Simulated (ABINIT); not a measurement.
Here is an ABINIT 10.8.3 (patched build) calculation.

Contents of run.abi:

```
ndtset 7
getwfk -1
scalecart1 3*0.9795861087
scalecart2 3*0.9864848297
scalecart3 3*0.9932883884
scalecart4 3*1.0000000000
scalecart5 3*1.0066227096
scalecart6 3*1.0131594038
scalecart7 3*1.0196128224

pp_dirpath "./"
pseudos "Pd.GGA_PBE-JTH.xml, Cu.GGA_PBE-JTH.xml"

acell 3*1.0
rprim
     5.6465016604     0.0000000000     0.0000000000
     0.0000000000     5.6465016604     0.0000000000
     0.0000000000     0.0000000000     5.6465016604
ntypat 2
znucl 46 29
natom 2
typat 1 2
xred
     0.5000000000     0.5000000000     0.5000000000
     0.0000000000     0.0000000000     0.0000000000

ecut 31.0
pawecutdg 53.0

kptopt 1
ngkpt 6 6 6
nshiftk 1
shiftk 0.0 0.0 0.0

ixc -497498
usekden 1
pawxcdev 0

nband 23
occopt 3
tsmear 0.00183747

nstep 100
tolvrs 1.0e-7

iomode 3
prtwf 1
prtden 0
prteig 0
prtebands 0
```

Potentials or basis: JTH PAW PBE v2.0.

The run is started by

```sh
$ abinit run.abi > log 2>&1
```

(1) Estimate the equilibrium volume.

(2) Predict the pressure derivative of the bulk modulus.

Results:

(1) 13.34 Å³/atom.

(2) 5.0.

Caveat: pressures at fixed basis lie under the slope of the energies; the PAW data sets were made with another functional, which shifts forces and pressure a little.

Cost: the r2SCAN equation of state behind this (2 atoms in its input) needed 9.6 min of wall time on one thread of Intel Xeon 6975P-C (Granite Rapids). The host was shared with other jobs, which can slow a run.
